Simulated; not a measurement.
# MnPd (Pm-3m): elastic constants with PBE

Aim: the elastic constants of MnPd with PBE.

Program: an electronic-structure code. These are calculated values, not measurements. Logs are shortened: lines on timing, memory, paths and dates and some standing lists are left out, and cuts for length are marked.

## 1. Starting point

Symmetry: Pm-3m, No. 221, cubic system. The conventional cell has a = 3.110 Å, b = 3.110 Å, c = 3.110 Å, α = 90.00°, β = 90.00°, γ = 90.00°. Pd (site symmetry m-3m) is surrounded by 8 Mn at 2.69 Å. Mn (site symmetry m-3m) is surrounded by 8 Pd at 2.69 Å.

The cell comes from a database or a generator and needn't be the stable form of this composition.

## 2. Elastic constants, PBE, collinear spin, ferromagnetic start

File input.yaml:

```yaml
crystal:
  lattice:
    - [3.11012508, 0.0, 0.0]
    - [0.0, 3.11012508, 0.0]
    - [0.0, 0.0, 3.11012508]
  atoms:
    - { symbol: Pd, position: [0.5, 0.5, 0.5] }
    - { symbol: Mn, position: [0.0, 0.0, 0.0], spin: 4.0 }
hamiltonian:
  xc: pbe
  pseudopotentials: { kind: paw }
magnetization:
  spin_polarized: true
kpoints:
  mp_grid: { grid: [7, 7, 7] }
scf:
  occupations: { method: fermi_dirac, width: 0.05 }
output:
  forces: true
  stress: true
elastic:
  mode: clamped_ion
  stencil: two_point
```

Potentials or basis: built-in PAW.

On the command line:

```
$ dft run input.yaml --threads 2 --pin off --max-ram 5632MiB --backend cpu --events-out ev --progress --plain --runs-dir out
```

The log of the run:

```text
Warning: RAYON_NUM_THREADS=2 ignored (pool sized by the plan → 2); use --threads N
Engine: dft, aarch64-unknown-linux-gnu
Pseudopotentials: kind: paw
Pseudopotential: Pd, paw, valence charge 18, recommended cutoff 420 eV (normal), Pd.paw
Pseudopotential: Mn, paw, valence charge 15, recommended cutoff 420 eV (normal), Mn.paw
Functional definition: PBE
  parameter kappa = 0.804
  parameter beta = 0.06672455060314922
  exchange = pbe_x(kappa = kappa, mu = beta*pi^2/3)
  correlation = pbe_c(beta = beta)
Crystal: 2 atoms, lattice volume = 30.084 Å³
Basis set: ecut = 420 eV, 619 PW (Γ), exchange–correlation on 48×48×48 points (8 copies of the dense FFT grid, shifted against one another)
Bands: 23, of which v1, the nominal top of the filled ones, is band 17 counted from 1 (16 counted from 0)
Symmetry: 48 space group operations
Space group: Pm-3m (ITA 221), of the structure as read, at distance tolerance 3.1e-5 Å
Magnetic group: BNS 221.92 (UNI 1594), of the structure as read, at distance tolerance 3.1e-5 Å
k-points: 20 of 343
Non-local potential: Pd, projectors of the file, l = 0: 2, l = 1: 2, l = 2: 2, l = 3: 1
Non-local potential: Mn, projectors of the file, l = 0: 3, l = 1: 2, l = 2: 3, l = 3: 1
PAW form: soft (Blöchl's): semilocal exchange-correlation on the pseudo side does not see the compensation charge
PAW one-centre angular grid: Pd, 590 points (default); XC on 64 Gauss nodes
PAW one-centre angular grid: Mn, 590 points (default); XC on 64 Gauss nodes
Initial density: superposition of atomic densities (chi_scale 0.1, normalization cell)
Starting moments: Σ|m| = 4 μB on 1 of 2 sites
Initial wavefunctions: pseudopotential atomic-orbital guess
Functional: x = pbe(κ = 0.804, μ = 0.2195149727645171), c = pbe(β = 0.06672455060314922)
SCF 1 converged in 11 iterations: F = -10872.011451 eV  dr2 = 5.21e-9
a single point of the input's cell can leave the moments in the input for a lower state (scf.lower_state_search): this run first made a single point of its cell. This run's own SCFs start from the density of the state that the single point found, with the moments in the input. The single point stayed on the moments in the input.
Initial density: read from a saved state, or passed on in memory by an earlier SCF of this step, an earlier step, the calling program or the single point that the run made first
Stability of the state it starts from, as read at its close in the collinear treatment: not read negative (Ritz values of 1 − χ₀K, real part plus size of imaginary part, from 0.80 to 0.93, by its mixing steps under the symmetry group of the SCF that read it); its run was given moments
Starting moments: Σ|m| = 4 μB on 1 of 2 sites; this step starts from the density that it was given
iter 1 solved again at ethr=2.99e-8 eV; its pass at ethr=3.10e-3 eV (dr2=9.86e-6 eV) is discarded
SCF iter   1: F=—  HF=-10872.011448 eV  |F-HF|=—  |Δ(HF+E_count)|=         —  Δρ=1.46e-6 (↑1.46e-6 ↓1.29e-6)  dr2=4.34e-11  dr2_m=5.04e-10  M=4.530 μB ∫|m|=4.585 μB  β_m=0.65  ethr=2.99e-8  ⟨swp⟩=3.0  Hψ=6275  notcnv=0
eigensolver tolerance schedule: the retry pair's looser diagonalisation over-reported the residual by 227152.02 of it (diagonalisation noise at an unbounded share of the residual, at the tolerance the schedule requests for it); recorded, not acted on — ethr = c·dr2/N_el stays at c = 1.0e-1
preconditioner: auto → none  [insulator: Δε(μ)=0.199 eV  Ē_g=8.870 eV  σ=0.050 eV  W_gap=0.58  n_scr=6 (ndim 8)  ℏωp=27.9 eV  f_vac=0.000  D(μ)=1.85/eV (n_scr^D=18)  ε∞_Penn≈10.9]
SCF iter   2: F=—  HF=-10872.011451 eV  |F-HF|=—  |Δ(HF+E_count)|=   2.74e-6  Δρ=9.55e-7 (↑6.12e-7 ↓9.55e-7)  dr2=2.13e-10  dr2_m=1.31e-10  M=4.530 μB ∫|m|=4.585 μB  β_m=0.65  ethr=1.32e-13 (applied; sched 1.00e-12)  ⟨swp⟩=3.0  Hψ=2186  notcnv=0
SCF iter   3: F=—  HF=-10872.011451 eV  |F-HF|=—  |Δ(HF+E_count)|=  3.26e-10  Δρ=5.97e-7 (↑5.97e-7 ↓3.96e-7)  dr2=3.44e-11  dr2_m=5.40e-11  M=4.530 μB ∫|m|=4.585 μB  β_m=0.68  ethr=6.45e-13 (applied; sched 1.00e-12)  ⟨swp⟩=2.4  Hψ=1430  notcnv=0
SCF iter   4: F=—  HF=-10872.011451 eV  |F-HF|=—  |Δ(HF+E_count)|=  7.64e-11  Δρ=1.41e-7 (↑1.00e-7 ↓1.41e-7)  dr2=4.35e-12  dr2_m=2.32e-12  M=4.530 μB ∫|m|=4.585 μB  β_m=0.66  ethr=1.04e-13 (applied; sched 1.00e-12)  ⟨swp⟩=2.0  Hψ=1460  notcnv=0
SCF iter   5: F=—  HF=-10872.011451 eV  |F-HF|=—  |Δ(HF+E_count)|=  1.09e-11  Δρ=1.31e-7 (↑1.31e-7 ↓6.44e-8)  dr2=1.76e-12  dr2_m=2.16e-12  M=4.530 μB ∫|m|=4.585 μB  β_m=0.83  ethr=1.32e-14 (applied; sched 1.00e-12)  ⟨swp⟩=2.0  Hψ=1544  notcnv=0
SCF iter   6: F=—  HF=-10872.011451 eV  |F-HF|=—  |Δ(HF+E_count)|=    0.00e0  Δρ=4.22e-8 (↑4.22e-8 ↓3.71e-8)  dr2=7.63e-13  dr2_m=1.48e-13  M=4.530 μB ∫|m|=4.585 μB  β_m=0.76  ethr=5.32e-15 (applied; sched 1.00e-12)  ⟨swp⟩=2.0  Hψ=1545  notcnv=0
SCF iter   7: F=—  HF=-10872.011451 eV  |F-HF|=—  |Δ(HF+E_count)|=    0.00e0  Δρ=2.20e-8 (↑1.81e-8 ↓2.20e-8)  dr2=4.20e-13  dr2_m=3.93e-15  M=4.530 μB ∫|m|=4.585 μB  β_m=0.88  ethr=2.31e-15 (applied; sched 1.00e-12)  ⟨swp⟩=2.5  Hψ=1460  notcnv=0
SCF iter   8: F=—  HF=-10872.011451 eV  |F-HF|=—  |Δ(HF+E_count)|=  3.64e-12  Δρ=1.26e-8 (↑1.26e-8 ↓9.47e-9)  dr2=1.20e-13  dr2_m=3.08e-15  M=4.530 μB ∫|m|=4.585 μB  β_m=0.94  ethr=1.27e-15 (applied; sched 1.00e-12)  ⟨swp⟩=2.0  Hψ=1198  notcnv=0
SCF iter   9: F=—  HF=-10872.011451 eV  |F-HF|=—  |Δ(HF+E_count)|=  1.82e-12  Δρ=3.04e-9 (↑3.04e-9 ↓1.82e-9)  dr2=4.15e-15  dr2_m=3.43e-16  M=4.530 μB ∫|m|=4.585 μB  β_m=0.97  ethr=3.64e-16 (applied; sched 1.00e-12)  ⟨swp⟩=2.0  Hψ=1232  notcnv=0
SCF iter  10: F=-10872.011451 eV  HF=-10872.011451 eV  |F-HF|=5.46e-12  |Δ(HF+E_count)|=  1.82e-12  Δρ=9.54e-10 (↑9.54e-10 ↓8.11e-10)  dr2=7.83e-16  dr2_m=5.90e-18  M=4.530 μB ∫|m|=4.585 μB  ethr=1.00e-12  ⟨swp⟩=1.6  Hψ=2150  notcnv=0
SCF 2 converged in 10 iterations: F = -10872.011451 eV  dr2 = 7.83e-16
Crystal: 2 atoms, lattice volume = 30.024 Å³
Basis set: ecut = 420 eV, 603 PW (Γ), exchange–correlation on 48×48×48 points (8 copies of the dense FFT grid, shifted against one another)
Symmetry: 16 space group operations
k-points: 40 of 343
Initial density: handed on by an earlier stage of this run
Initial wavefunctions: those handed on with the density
iter 1 solved again at ethr=7.24e-7 eV; its pass at ethr=3.10e-3 eV (dr2=2.39e-4 eV) is discarded
SCF iter   1: F=—  HF=-10872.010699 eV  |F-HF|=—  |Δ(HF+E_count)|=         —  Δρ=6.16e-4 (↑1.63e-4 ↓6.16e-4)  dr2=2.30e-4  dr2_m=1.73e-5  M=4.530 μB ∫|m|=4.584 μB  β_m=0.30  ethr=7.24e-7  ⟨swp⟩=2.2  Hψ=8392  notcnv=0  defer=55
preconditioner: auto → none  [insulator: Δε(μ)=0.194 eV  Ē_g=8.881 eV  σ=0.050 eV  W_gap=0.55  n_scr=6 (ndim 8)  ℏωp=27.9 eV  f_vac=0.000  D(μ)=1.85/eV (n_scr^D=18)  ε∞_Penn≈10.9]
[... 39 lines left out ...]
SCF 5 converged in 9 iterations: F = -10872.011415 eV  dr2 = 1.04e-14
iter 1 solved again at ethr=6.26e-11 eV; its pass at ethr=3.10e-3 eV (dr2=2.06e-8 eV) is discarded
SCF iter   1: F=—  HF=-10872.011412 eV  |F-HF|=—  |Δ(HF+E_count)|=         —  Δρ=2.95e-5 (↑2.95e-5 ↓2.81e-5)  dr2=2.06e-8  dr2_m=6.58e-10  M=4.530 μB ∫|m|=4.585 μB  β_m=0.30  ethr=6.26e-11  ⟨swp⟩=1.9  Hψ=12808  notcnv=0  defer=97
SCF iter   2: F=—  HF=-10872.011414 eV  |F-HF|=—  |Δ(HF+E_count)|=   1.71e-6  Δρ=2.07e-5 (↑2.07e-5 ↓1.97e-5)  dr2=1.01e-8  dr2_m=3.53e-10  M=4.530 μB ∫|m|=4.585 μB  β_m=0.65  ethr=6.25e-11  ⟨swp⟩=1.0  Hψ=2845  notcnv=0  defer=97
SCF iter   3: F=—  HF=-10872.011415 eV  |F-HF|=—  |Δ(HF+E_count)|=   1.64e-6  Δρ=1.52e-6 (↑9.77e-7 ↓1.52e-6)  dr2=2.45e-9  dr2_m=2.43e-11  M=4.530 μB ∫|m|=4.585 μB  β_m=0.45  ethr=3.05e-11  ⟨swp⟩=1.5  Hψ=3258  notcnv=0  defer=97
SCF iter   4: F=—  HF=-10872.011415 eV  |F-HF|=—  |Δ(HF+E_count)|=  2.49e-10  Δρ=4.50e-7 (↑3.37e-7 ↓4.50e-7)  dr2=1.98e-10  dr2_m=3.36e-12  M=4.530 μB ∫|m|=4.585 μB  β_m=0.34  ethr=7.41e-12  ⟨swp⟩=2.4  Hψ=3659  notcnv=0  defer=97
SCF iter   5: F=—  HF=-10872.011415 eV  |F-HF|=—  |Δ(HF+E_count)|=  2.18e-11  Δρ=1.19e-7 (↑5.91e-8 ↓1.19e-7)  dr2=2.47e-12  dr2_m=1.36e-12  M=4.530 μB ∫|m|=4.585 μB  β_m=0.54  ethr=6.00e-13 (applied; sched 1.00e-12)  ⟨swp⟩=1.4  Hψ=2954  notcnv=0  defer=98
SCF iter   6: F=—  HF=-10872.011415 eV  |F-HF|=—  |Δ(HF+E_count)|=   1.71e-8  Δρ=6.08e-8 (↑3.62e-8 ↓6.08e-8)  dr2=4.22e-13  dr2_m=4.19e-13  M=4.530 μB ∫|m|=4.585 μB  β_m=0.71  ethr=7.48e-15 (applied; sched 1.00e-12)  ⟨swp⟩=2.5  Hψ=5118  notcnv=0  defer=99
SCF iter   7: F=-10872.011415 eV  HF=-10872.011415 eV  |F-HF|=1.82e-12  |Δ(HF+E_count)|=  1.82e-12  Δρ=2.00e-8 (↑1.78e-8 ↓2.00e-8)  dr2=9.43e-14  dr2_m=6.77e-14  M=4.530 μB ∫|m|=4.585 μB  ethr=1.00e-12  ⟨swp⟩=4.0  Hψ=9426  notcnv=0
SCF 6 converged in 7 iterations: F = -10872.011415 eV  dr2 = 9.43e-14
SCF converged after 10 iterations
Magnetization: 4.5302 μB (18.7651 up, 14.2349 down)
Absolute magnetization: 4.5851 μB (∫|ρ↑−ρ↓|, with the PAW one-centre terms)
Spin contamination: 0.0661 ħ² per cell (⟨S²⟩ above its minimum at these occupations)
Per-site moments (μB) at R_I (Å): [(0.4062343085040897, 1.1110470228936828), (3.964311154299433, 1.1110470228936828)]
Free energy (F): -10872.011451 eV
Harris-Foulkes:  -10872.011451 eV  (|F-HF|=5.46e-12)
Internal energy: -10871.996738 eV  (E = F + TS)
E sigma→0 (E₀):  -10872.004094 eV
Entropy (-TS):   -0.014713 eV (-7.356 meV/atom)
Fermi energy:    17.411400 eV
--- Per-component energies (eV) ---
  E_band       = -398.992636
  E_kinetic    = 814.265167
  E_local      = -3726.453890  (includes V_loc(G=0)·N_el)
  E_nonlocal   = 465.491281
  E_hartree    = 1518.800996
  E_xc         = -281.027878
  E_vxc        = -355.303676  (∫ρ·V_xc dr)
  E_paw        = -5054.626563  (= ΣΔE_a)
  E_vpaw       = -634.593715  (= ΣTr[D̂ρ^β])
  E_aug_tail   = 0.000203  (compensation charges beyond the density's cutoff)
  E_ewald      = -4608.446054
  E_smearing   = -0.014713  (= −TS)
  E_closure    = 0.000000  (closes the sum)
  Σ components = -10872.011451   (vs F -10872.011451, Δ=0.00e0)
--- Forces (eV/Å), atoms counted from 1 ---
  atom   1  Pd     0.00000000     0.00000000     0.00000000
  atom   2  Mn    -0.00000000     0.00000000    -0.00000000
  max |Σ_I F_I| component: 1.80e-29 eV/Å
--- Stress (GPa, compression-positive) ---
        2.000480       0.000000       0.000000
        0.000000       2.000480       0.000000
        0.000000       0.000000       2.000480
  P = ⅓ Tr σ = 2.0005 GPa (20.005 kbar)
--- Band table (eV; the first three rows and the last of 40) ---
  k-point 0 ↑: bands = ["-67.6000", "-63.9383", "-33.3218", "-33.3218", "-33.3218", "-32.6463", "-32.6463", "-32.6463", "9.2373", "11.8854", "11.8854", "14.0187", "14.0187", "14.0187", "15.4832", "15.4832", "16.4671", "16.4671", "16.4671", "24.8659", "24.8659", "24.8659", "31.3841"]
  k-point 1 ↑: bands = ["-67.5994", "-63.9380", "-33.3287", "-33.3175", "-33.3175", "-32.6568", "-32.6495", "-32.6495", "9.6010", "12.0397", "12.0741", "14.0122", "14.0122", "14.1283", "15.3014", "15.5534", "16.1364", "16.1364", "16.3379", "23.0232", "25.6185", "25.6185", "31.2676"]
  k-point 2 ↑: bands = ["-67.5978", "-63.9372", "-33.3443", "-33.3077", "-33.3077", "-32.6802", "-32.6568", "-32.6568", "10.6020", "12.4734", "12.5004", "14.0311", "14.0311", "14.4383", "14.8040", "15.4608", "15.4608", "15.7531", "15.9840", "20.0331", "27.5367", "27.5367", "30.9795"]
  k-point 19 ↓: bands = ["-67.2361", "-59.6188", "-32.9906", "-32.9899", "-32.9899", "-28.4657", "-28.4657", "-28.4647", "13.0339", "13.1613", "13.1613", "15.5679", "15.5679", "16.2384", "17.0193", "17.0193", "19.7799", "19.7799", "23.0929", "24.7218", "24.7218", "25.3694", "26.6072"]
--- Elastic constants: 2 strain directions × 2 members + reference (group order 48) ---
  dense FFT box of the reference and of every strained cell: 24×24×24
  strains applied: 11, 23; error gains: componentwise 1.00 (the most a stress slope's error grows in a printed constant), spectral 1.73 (1 for all six strains in a standard setting)
  C = ∂σ_k/∂η_j (tension-positive GPa; Voigt order 11 22 33 23 13 12):
        42.737    195.463    195.463     -0.000     -0.000     -0.000
       195.463     42.737    195.463     -0.000     -0.000     -0.000
       195.463    195.463     42.737     -0.000     -0.000     -0.000
        -0.000     -0.000     -0.000     90.249      0.000      0.000
         0.000      0.000     -0.000     -0.000     90.249     -0.000
        -0.000      0.000      0.000      0.000      0.000     90.249
  reference stress σ⁰ (GPa):     -2.000     -2.000     -2.000     -0.000     -0.000     -0.000
  C* (energy form; C + prestress term) asymmetry max|C*_kj − C*_jk| = 8.527e-14 GPa — a small one proves nothing (zero by symmetry where the batch's group is 432, −43m or m−3m); a large one is finite-difference/SCF noise where every solve meets its electron count
  moduli (Voigt/Reuss/Hill, GPa): K = 144.55/144.55/144.55   G = 23.60/709.16/366.38   E = 595.79   ν = -0.187
  mechanically stable: NO (min eigenvalue of sym C = -152.73 GPa)
  strain η (Voigt 11):  stress-route row diagonal C_11 = 42.74 GPa, energy-path curvature d²(F+E_count+ΔE)/dδ²/Ω₀ = 42.10 GPa
         δ    σ_11 (GPa)             F (eV)   n_scf  n_hpsi   n_pw
    -2.000e-3      -2.0976      -10872.0106746      10   36801    603
     2.000e-3      -1.9266      -10872.0121919      11   37129    619
  strain η (Voigt 23):  stress-route row diagonal C_44 = 90.25 GPa, energy-path curvature d²(F+E_count+ΔE)/dδ²/Ω₀ = 91.07 GPa
         δ    σ_23 (GPa)             F (eV)   n_scf  n_hpsi   n_pw
    -2.000e-3      -0.1805      -10872.0114154       9   54491    607
     2.000e-3       0.1805      -10872.0114154       7   42352    607
```

Run time: 11 s. Hardware: 2 threads of Arm Neoverse V2, shared host; peak memory 0.38 GiB.

Results:

| Property | Result |
| --- | --- |
| Free energy | -10872.0115 eV |
| Pressure | 2.0 GPa |
| Band gap on the k mesh | none (metal or under the smearing width) |
| Net moment | 4.53 μB per cell |
| Absolute moment | 4.59 μB per cell |
| Site moments | Pd +0.41; Mn +3.96 μB |
| Clamped-ion elastic constants C11, C12, C44 | 43, 195, 90 GPa |
| Voigt bulk modulus | 145 GPa |

Elastic tensor in Voigt notation (GPa, ions clamped, in the Cartesian axes of the cell as first typed):
```
 43 195 195   0   0   0
195  43 195   0   0   0
195 195  43   0   0   0
  0   0   0  90   0   0
  0   0   0   0  90   0
  0   0   0   0   0  90
```

Caveat: the elastic tensor has a negative eigenvalue, so either the cell is unstable as it stands or the mesh is too thin.
